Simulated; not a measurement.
Zr vacancy in BaZrO3

The calculation used an electronic-structure code, DFT PBE, scalar-relativistic, plane waves, PAW. (420 eV cutoff, 2×2×2 k-mesh, shifted by half a step, Gaussian smearing of 0.01 eV, collinear spin)

Host crystal, relaxed:

```cif
data_structure
_symmetry_space_group_name_H-M 'P 1'
_symmetry_Int_Tables_number 1
_cell_length_a 4.2268
_cell_length_b 4.2268
_cell_length_c 4.2268
_cell_angle_alpha 90.000
_cell_angle_beta 90.000
_cell_angle_gamma 90.000
_cell_volume 75.52
loop_
_atom_site_label
_atom_site_type_symbol
_atom_site_fract_x
_atom_site_fract_y
_atom_site_fract_z
_atom_site_occupancy
Ba1 Ba 0.00000 0.00000 0.00000 1
Zr1 Zr 0.50000 0.50000 0.50000 1
O1 O 0.50000 0.00000 0.50000 1
O2 O 0.50000 0.50000 0.00000 1
O3 O 0.00000 0.50000 0.50000 1
```

Supercell of 40 atoms, rows in host cell vectors: 2 0 0; 0 -2 0; 0 0 -2. Atoms relax at the host's cell, keeping the symmetry that the supercell leaves at the site. The cell is small, so energies carry finite-size errors of tenths of an eV. The host's Kohn–Sham gap is 3.18 eV. Atoms are taken from and returned to the elements' standard states.

Spin-orbit coupling is left out, which matters for the bands and energies of heavy elements.

Defect: Zr vacancy at (0.500, 0.500, 0.500) of the host cell.

(1) What is the formation energy of the neutral defect?

(2) Does the neutral defect carry a moment, and how do its surroundings relax?

Answers

(1) 15.92 eV.

(2) It changes the cell's moment by 4.00 μB. The nearest neighbours before are 6 O at 2.11 Å; after relaxation the atoms near the site are 6 O at 2.22 Å; the largest move is 0.18 Å.

Timing: 5 of the runs behind this took 3.5 to 71 s of wall time each (median 11 s), on 1 to 4 threads of Arm Neoverse N1 or Arm Neoverse V1 (where recorded). Of these: PBE single point (40 atoms), 5.3 s on 4 threads; PBE relaxation (39 atoms), 71 s on 4 threads. This isn't a like-for-like benchmark. Some machines were shared with other jobs. The program was a development build.
